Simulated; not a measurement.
**BeCo: do energies and stresses tell the same story?**

Theory: DFT PBEsol, scalar-relativistic, plane waves, PAW.

Cutoff 420 eV; k points 16×16×16 on the computed 2-atom cell (Γ-centred); Gaussian smearing, width 0.10 eV; collinear spin from starting moments 0 0.46 μB.

Relaxed cell: Pm-3m, a = 2.566 Å, b = 2.566 Å, c = 2.566 Å, α = 90.00°, β = 90.00°, γ = 90.00°, 2 atoms in the primitive cell. Whether it is the stable form of this composition wasn't checked.

Energies at zero smearing and pressures from the stress tensor, at volumes with shape and atoms relaxed:
| V (Å³/atom) | E − E(first) (meV/atom) | P (GPa) |
| --- | --- | --- |
| 7.433 | 0.00 | 35.58 |
| 7.687 | -47.34 | 24.53 |
| 7.940 | -78.49 | 15.08 |
| 8.193 | -95.79 | 6.99 |
| 8.447 | -101.21 | 0.05 |
| 8.700 | -96.43 | -5.91 |
| 8.954 | -82.91 | -11.01 |
| 9.291 | -53.38 | -16.70 |

**Question.** Check P = −dE/dV between neighbouring volumes, and get the bulk modulus from the pressures alone.

**Answer.** With 1 eV/Å³ = 160.2 GPa:
```json
{"middle V (Å³/atom)": "7.560", "−ΔE/ΔV (GPa)": "29.933", "mean P (GPa)": "30.058"}
{"middle V (Å³/atom)": "7.813", "−ΔE/ΔV (GPa)": "19.695", "mean P (GPa)": "19.806"}
{"middle V (Å³/atom)": "8.067", "−ΔE/ΔV (GPa)": "10.936", "mean P (GPa)": "11.033"}
{"middle V (Å³/atom)": "8.320", "−ΔE/ΔV (GPa)": "3.427", "mean P (GPa)": "3.517"}
{"middle V (Å³/atom)": "8.573", "−ΔE/ΔV (GPa)": "-3.021", "mean P (GPa)": "-2.930"}
{"middle V (Å³/atom)": "8.827", "−ΔE/ΔV (GPa)": "-8.550", "mean P (GPa)": "-8.459"}
{"middle V (Å³/atom)": "9.122", "−ΔE/ΔV (GPa)": "-14.000", "mean P (GPa)": "-13.854"}
```

The two differ by 0.15 GPa at most. The mean of two end pressures misses the average over a step by about ΔV² P″/12, up to 0.14 GPa here; with that taken off 0.04 GPa remains. The stress is the derivative of the free energy, not of the energy at zero smearing, and with free energies 0.01 GPa remains. Around V = 8.447 Å³/atom, the two neighbours give B = −V ΔP/ΔV = 8.447 × 12.89 / 0.507 = 214.9 GPa, against B0 = 214.1 GPa from the Birch–Murnaghan fit of the energies.

Only this magnetic start was tried.

Time and hardware: 6 of the runs behind this (inputs of 2 atoms) took 9.2 to 27 s of wall time each (median 9.8 s), on one thread of Arm Neoverse V1. For example: PBEsol single point (4 runs), 9.2 to 10 s each; PBEsol cell relaxation, 22 s. Launch command of the longest: `dft run input.yaml --threads 1 --pin off --max-ram 2560MiB --backend cpu --events-out ev --progress --plain --runs-dir out`. The times give a sense of scale, and aren't a controlled comparison. The hosts were shared, so the times are rough. The program was a development build.
